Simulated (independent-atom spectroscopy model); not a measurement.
**Data sheet for CdCu₂SnSe₄ from an independent-atom model**

Density 5.768 g/cm³ (from a cell in the Crystallography Open Database); formula mass 674 g/mol; mass fractions Cd 16.7 %, Cu 18.9 %, Sn 17.6 %, Se 46.9 %.

**Photon attenuation.** Mixture-rule values, computed from tabulated elemental coefficients (Elam et al. 2002): photoabsorption, coherent and incoherent scattering.

| hν (keV) | μ/ρ (cm²/g) | half-value layer (mm) | photo (%) | coherent (%) | incoherent (%) |
| --- | --- | --- | --- | --- | --- |
| 5 | 448.9 | 0.00268 | 99.2 | 0.8 | 0.0 |
| 10 | 106.5 | 0.0113 | 98.1 | 1.9 | 0.1 |
| 20 | 35.93 | 0.0334 | 97.3 | 2.4 | 0.3 |
| 40 | 10.67 | 0.113 | 96.0 | 2.9 | 1.1 |
| 80 | 1.647 | 0.730 | 86.7 | 6.0 | 7.3 |
| 96.1 | 1.027 | 1.17 | 81.5 | 7.0 | 11.5 |
| 140.5 | 0.4227 | 2.84 | 65.1 | 8.6 | 26.3 |
| 172 | 0.2834 | 4.24 | 53.7 | 8.8 | 37.5 |
| 265 | 0.1487 | 8.08 | 29.3 | 7.4 | 63.3 |
| 661.7 | 0.07225 | 16.6 | 5.4 | 2.6 | 92.0 |

**Photoelectron survey.** Peak areas are calculated for a homogeneous solid (computed cross sections, dipole angular factors, TPP-2M paths, tabulated binding energies of the elements, no chemical shifts). The TPP-2M gap parameter is set to 0, which shortens the paths if the solid is an insulator. Listed are full shells bound by more than 14 eV, with kinetic energy above 150 eV and area above 1 % of the strongest (a doublet is listed only if both partners pass the cuts on binding and kinetic energy, and then whole if its stronger partner passes 1 %); Auger lines and the 2s levels of N, O and F are left out, and shallow levels are bands in real solids.

Conditions: photon energy 1486.7 eV, 60° between source and analyser.

```tsv
binding energy (eV)	assignment	relative intensity
23.9	Sn 4d5/2	9.7
24.9	Sn 4d3/2	6.8
54.6	Se 3d5/2	32.1
55.5	Se 3d3/2	22.1
63.9	Cd 4p	13.8
75.1	Cu 3p3/2	19.8
77.3	Cu 3p1/2	10.3
83.6	Sn 4p	16.2
109.8	Cd 4s	4.2
122.5	Cu 3s	11.7
137.1	Sn 4s	4.8
160.7	Se 3p3/2	69.4
166.5	Se 3p1/2	35.8
229.6	Se 3s	32.8
405.2	Cd 3d5/2	57.2
411.9	Cd 3d3/2	39.4
484.9	Sn 3d5/2	66.5
493.2	Sn 3d3/2	45.7
618.4	Cd 3p3/2	36.3
652.6	Cd 3p1/2	17.4
714.6	Sn 3p3/2	36.4
756.5	Sn 3p1/2	17.1
772.0	Cd 3s	11.7
884.7	Sn 3s	11.1
932.7	Cu 2p3/2	100.0
952.3	Cu 2p1/2	50.3
1096.7	Cu 2s	27.4
```

**Core-loss edges.** Simulated for a thin specimen: atoms × partial cross section (first Born approximation, Dirac-Hartree-Slater continuum), single scattering, no white lines or giant resonances. Listed are K, p, d and f edges from 35 to 3200 eV; where a pair is split by more than 0.35 of the window only the lower edge is given, and overlap of windows is ignored.

Conditions: 300 keV beam, collection semi-angle 20 mrad, window 50 eV.

```tsv
edge (eV)	assignment	relative intensity	cross section (b)
55	Se M4,5	100.0	57600
64	Cd N2,3	14.2	32800
75	Cu M2,3	14.7	16900
84	Sn N2,3	9.1	20900
161	Se M2,3	8.4	4820
405	Cd M4,5	1.6	3730
485	Sn M4,5	2.1	4830
618	Cd M3	0.24	547
715	Sn M3	0.20	452
933	Cu L3	0.52	600
1434	Se L3	0.34	198
```

**X-ray optical constants.** Calculated from Henke scattering factors for independent atoms, n = 1 − δ + iβ; rough below about 100 eV and near edges. The attenuation length counts photoabsorption alone, and no critical angle is given where β exceeds 0.3 δ.

```
hν (eV)          δ          β  attenuation length (μm)  critical angle (°)
   58.4  3.049e-02  5.440e-02                   0.0311                   –
  91.84  2.402e-02  3.256e-02                   0.0330                   –
    396  3.516e-03  1.656e-03                    0.150                   –
  524.9  2.010e-03  1.218e-03                    0.154                   –
  676.8  1.455e-03  6.749e-04                    0.216                   –
   1740  2.970e-04  1.122e-04                    0.506                   –
   3290  9.031e-05  1.169e-05                     2.56               0.770
   6530  2.394e-05  1.925e-06                     7.85               0.396
 8047.8  1.564e-05  8.881e-07                     13.8               0.320
```

The total electron density is 1.50 per Å³.
